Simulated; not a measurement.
**YbGe2Ru2 under changes of volume**

One of the cells (17.247 Å³/atom); the others are scaled copies at fixed shape and fractional positions:

```
Yb Ru Ge
1.0
    -2.10150    2.10150    4.88150
     2.10150   -2.10150    4.88150
     2.10150    2.10150   -4.88150
Yb Ru Ge
1 2 2
Direct
  0.00000 0.00000 0.00000
  0.25000 0.75000 0.50000
  0.75000 0.25000 0.50000
  0.62500 0.62500 0.00000
  0.37500 0.37500 0.00000
```

* Program: an electronic-structure code
* Functional: PBEsol
* Potentials or basis: built-in PAW
* Cutoff: 420 eV (not typed: the program's choice for these potentials)
* k mesh: 9 × 9 × 9
* Occupations: fermi-dirac, width 0.05 eV
* Spin: collinear spin, ferromagnetic start
* Starting moments: [1.0, 1.0, 1.0, 0.0, 0.0] μB

| volume (Å³/atom) | energy over the lowest point (meV/atom) | pressure (GPa) | largest force (eV/Å) |
| --- | --- | --- | --- |
| 16.212 | 30.55 | 10.6 | 0.290 |
| 16.557 | 12.38 | 6.5 | 0.476 |
| 16.902 | 2.50 | 2.9 | 0.646 |
| 17.247 | 0.00 | -0.4 | 0.801 |
| 17.591 | ? | ? | ? |
| 17.936 | 14.09 | -5.9 | 1.069 |
| 18.281 | 29.33 | -8.2 | 1.186 |

Q: What does the run at 17.591 Å³/atom give?

A: Energy over the lowest point 4.10 meV/atom; pressure -3.3 GPa; largest force 0.941 eV/Å.

Worked out: A Birch-Murnaghan fit of order 3 (a polynomial in V^(-2/3)) to the other rows has its minimum at 17.20 Å³/atom with B0 = V·E''(V) = 155 GPa and B' = 4.7 at fixed shape and positions, which overstates the stiffness. It gives 4.10 meV/atom at 17.591 Å³/atom, against the run's 4.10, and -dE/dV = -3.3 GPa, against -3.3.

Energies are extrapolated to zero smearing.

Caveats: the cell's inner coordinates are idealised or old, which leaves forces on the atoms; without U or exact exchange the f levels are misplaced, which can close gaps and shift moments and volumes; the PAW data sets come from PBE, with cores solved anew for the run's functional, which leaves a small shift of forces and pressure; the starting moments weren't kept.

Run times: 7 timed runs behind this (PBEsol single point; inputs of 5 atoms) took 42 to 69 s of wall time each (median 57 s), on one thread of Intel Xeon at 2.3 GHz. Launch command: `dft run input.yaml --threads 1 --pin off --max-ram 3584MiB --backend cpu --events-out ev --progress --plain --runs-dir out`. The hosts were shared, and the program was a development build.
